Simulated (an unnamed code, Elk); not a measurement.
**Deep levels in Hf**

```yaml
crystal:
  lattice:
    - [-1.80500, 1.80500, 1.80500]
    - [1.80500, -1.80500, 1.80500]
    - [1.80500, 1.80500, -1.80500]
  atoms:
    - { symbol: Hf, position: [0.00000, 0.00000, 0.00000] }
```

The geometry is COD entry 1522789, unchecked; take it as a test cell.

Level of theory: Elk 11.2.3 with local patches, DFT, PBE, all-electron APW+lo, Dirac cores, scalar-relativistic bands.

Settings: a Γ-centred 11×11×11 k mesh, Fermi–Dirac smearing of 0.0544 eV, R·Kmax = 8 on the mean sphere radius, lmax = 10, no spin polarisation; the unnamed code's LAPW agrees with Elk's plain run of this crystal in finding no gap (where the two part, Elk's levels and gaps are left out).

Levels are Kohn–Sham eigenvalues in eV below the Fermi level. Cores are solved by the Dirac equation on point nuclei, without Breit or QED terms; the bands are scalar-relativistic. These are initial-state values: measured binding energies are usually larger (except deep s levels of the heaviest atoms), while splittings and shifts carry over better.

Question: List the core levels of Hf.

Answer: 1s 65197.0, 2s 11138.6, 2p1/2 10637.0, 2p3/2 9445.0, 3s 2534.0, 3p1/2 2311.8, 3p3/2 2056.4, 3d3/2 1680.82, 3d5/2 1625.11, 4s 506.42, 4p1/2 415.43, 4p3/2 356.97, 4d3/2 207.55, 4d5/2 196.85.

Question: What are the spin–orbit splittings of the core shells of Hf?

Answer: 2p 1192.0 eV, 3p 255.4 eV, 3d 55.7 eV, 4p 58.5 eV, 4d 10.7 eV.

Shifts from these values (positive: deeper below the Fermi level) under changes of the run:

```tsv
change	Hf 1s (eV)	Hf 4d5/2 (eV)
volume scaled by 1.03	+0.10	+0.10
functional AM05	-52.50	-0.27
functional LDA	-56.24	-0.40
volume scaled by 0.97	-0.10	-0.10
volume scaled by 0.94	-0.21	-0.20
volume scaled by 0.98	-0.07	-0.07
volume scaled by 1.01	+0.03	+0.03
volume scaled by 1.04	+0.14	+0.13
volume scaled by 0.96	-0.14	-0.14
volume scaled by 0.99	-0.03	-0.03
volume scaled by 1.02	+0.07	+0.07
volume scaled by 1.06	+0.20	+0.20
```

Wall times: unnamed code, 19 s, on one thread (where recorded). The times give a sense of scale. Some hosts were shared, so the times are rough. The unnamed code was a development build.
